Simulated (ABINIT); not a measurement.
PdPt in ABINIT: convergence with cutoff

Crystal: PdPt.

```
Pt Pd
1.0
     1.38340    0.79871    4.56037
    -1.38340    0.79871    4.56037
     0.00000   -1.59741    4.56037
Pt Pd
1 1
Cartesian
  0.0000 0.0000 6.8406
  0.0000 0.0000 0.0000
```

The cell comes from a database or a generator and needn't be the stable form of this composition.

| Quantity | Value |
| --- | --- |
| Program | ABINIT 10.8.3 (patched build) |
| Task | single point |
| Functional | LDA |
| Potentials or basis | PseudoDojo NC SR LDA v0.4.1 standard |
| Cutoff | 449 eV |
| k mesh | 7 × 7 × 7 |
| Occupations | cold (ABINIT), width 0.1 eV |
| Spin | no spin polarisation |

These are the settings of the first run; the series varies cutoff, with any setting tied to it.

Hardware: 1 thread of Arm Neoverse V1 (shared host).

Q: The values tried are 16.5 Ha, 20.5 Ha, 24.5 Ha, 28.5 Ha, 35 Ha, 41 Ha, 47 Ha, 55.5 Ha, 65.5 Ha, loosest first. From which on does the energy stay within 1 meV/atom of the tightest run that finished?

A: From 47 Ha on.

| cutoff | energy less the tightest run (meV/atom) | SCF cycles | CPU time (s) | peak memory (GiB) |
| --- | --- | --- | --- | --- |
| 16.5 Ha | 12284.36 | 16 | 69 | 0.07 |
| 20.5 Ha | 4514.24 | 17 | 99 | 0.08 |
| 24.5 Ha | 1449.04 | 14 | 120 | 0.09 |
| 28.5 Ha | 382.34 | 14 | 130 | 0.09 |
| 35 Ha | 22.74 | 14 | 190 | 0.11 |
| 41 Ha | 1.40 | 14 | 250 | 0.13 |
| 47 Ha | 0.96 | 14 | 310 | 0.15 |
| 55.5 Ha | 0.26 | 14 | 380 | 0.18 |
| 65.5 Ha | 0.00 | 14 | 600 | 0.22 |

The tightest run that finished is the yardstick and may itself not be fully converged.

Caveat, for the tightest run too: the k mesh is coarse (spacing up to 0.38 Å⁻¹), so the values aren't converged. Spin-orbit coupling is left out, which matters for the levels of Pt.
